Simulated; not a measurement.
A calculation with the unnamed code. Plane-wave DFT: an element X is put into a periodic supercell of the crystal below and the atoms relax. X is one of the candidates, and is told by the neutral defect's formation energy over the elements (uncorrected), its moments where the run had spin, and its relaxed neighbours, eight at most.

```
cell
1.0
    -3.3081    3.3081    2.9885
     3.3081   -3.3081    2.9885
     3.3081    3.3081   -2.9885
Zr Si O
2 2 8
Direct
  0.0000 0.0000 0.0000
  0.7500 0.2500 0.5000
  0.5000 0.5000 0.0000
  0.2500 0.7500 0.5000
  0.1346 0.3190 0.8156
  0.0690 0.7533 0.6844
  0.0690 0.3846 0.3156
  0.5033 0.3190 0.1844
  0.6810 0.4967 0.8156
  0.6154 0.9310 0.6844
  0.2467 0.9310 0.3156
  0.6810 0.8654 0.1844
```

host atoms in supercell: 36
functional: PBEsol
wave cutoff: 420 eV
k mesh: 2, 2, 2
k shift: 0, 0, 0 mesh steps
gaussian smearing: 0.02 eV
start displacement: 0 angstrom
electrons started on: no chosen atoms
candidate elements: H, Li, F, Al, S, Sr
found formation energy: 5.714 eV
found largest move from host sites: 0.377 angstrom

| supercell vector | supercell times a (host cell vectors) | supercell times b (host cell vectors) | supercell times c (host cell vectors) |
| --- | --- | --- | --- |
| A | 0 | -1 | -1 |
| B | 1 | 0 | 1 |
| C | -2 | -1 | 0 |

| change element | change kind | change place a (host cell vectors) | change place b (host cell vectors) | change place c (host cell vectors) |
| --- | --- | --- | --- | --- |
| X | on O | -0.8654 | -1.681 | -0.1844 |

```
found neighbour element  found neighbour distance (angstrom)
                     Si                                1.978
                     Zr                                2.298
                     Zr                                2.492
                      O                                2.525
                      O                                2.629
                      O                                2.845
                      O                                2.845
                      O                                 2.95
```

Which element is X?

S.

Caveats: the atoms kept the symmetry of the start, so a distorted state could lie lower; the supercell is small.

Timing: 4 timed runs behind this (inputs of 12 to 36 atoms) took 2.4 to 42 s of wall time each, on 8 threads of Arm Neoverse V1. For example: PBEsol single point (36 atoms), 2.4 s; PBEsol cell relaxation (12 atoms), 16 s; PBEsol relaxation (36 atoms), 42 s. Launch command: `dft run input.yaml --threads 8 --pin off --max-ram 16384MiB --backend cpu --events-out ev --progress --plain --runs-dir out`. The times give a sense of scale, and aren't a controlled comparison. The machines were shared, so the times are rough. The program was a development build.
